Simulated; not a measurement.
NbAs: the effect of functional

The system is NbAs.

```
Nb As
1.0
    -1.73728    1.73728    5.87868
     1.73728   -1.73728    5.87868
     1.73728    1.73728   -5.87868
Nb As
2 2
Cartesian
  0.0000 1.7373 0.0000
  0.0000 0.0000 8.8180
  0.0000 1.7373 4.8911
  0.0000 0.0000 1.9517
```

The cell isn't the ideal one: volume scaled by 1.02.

Alike in all runs:

```yaml
Program: an electronic-structure code
Task: single point
Potentials_or_basis: all-electron LAPW, scalar-relativistic
Basis_error_allowed: 0.002 eV/atom
k_mesh: 11 × 11 × 11
Occupations: fermi-dirac, width 0.05 eV
Spin: no spin polarisation
```

Problem. One run gave: pressure -8.6 GPa; largest force 0.25 eV/Å. Which functional did it use?
A. LDA
B. r2SCAN
C. PBEsol

Solution. A.

```tsv
functional	cutoff	pressure (GPa)	largest force (eV/Å)
LDA	242 eV (chosen from the basis error)	-8.6	0.25
PBEsol	243 eV (chosen from the basis error)	-5.5	0.26
r2SCAN	243 eV (chosen from the basis error)	-1.5	0.26
```

Wall time of the runs with 4 atoms in the input: PBEsol single point, 2.6 min; LDA single point, 2.7 min; r2SCAN single point, 3 min. They ran on 2 threads of Arm Neoverse V1. Each time covers all that its run computed. The hosts were shared, and the program was a development build.
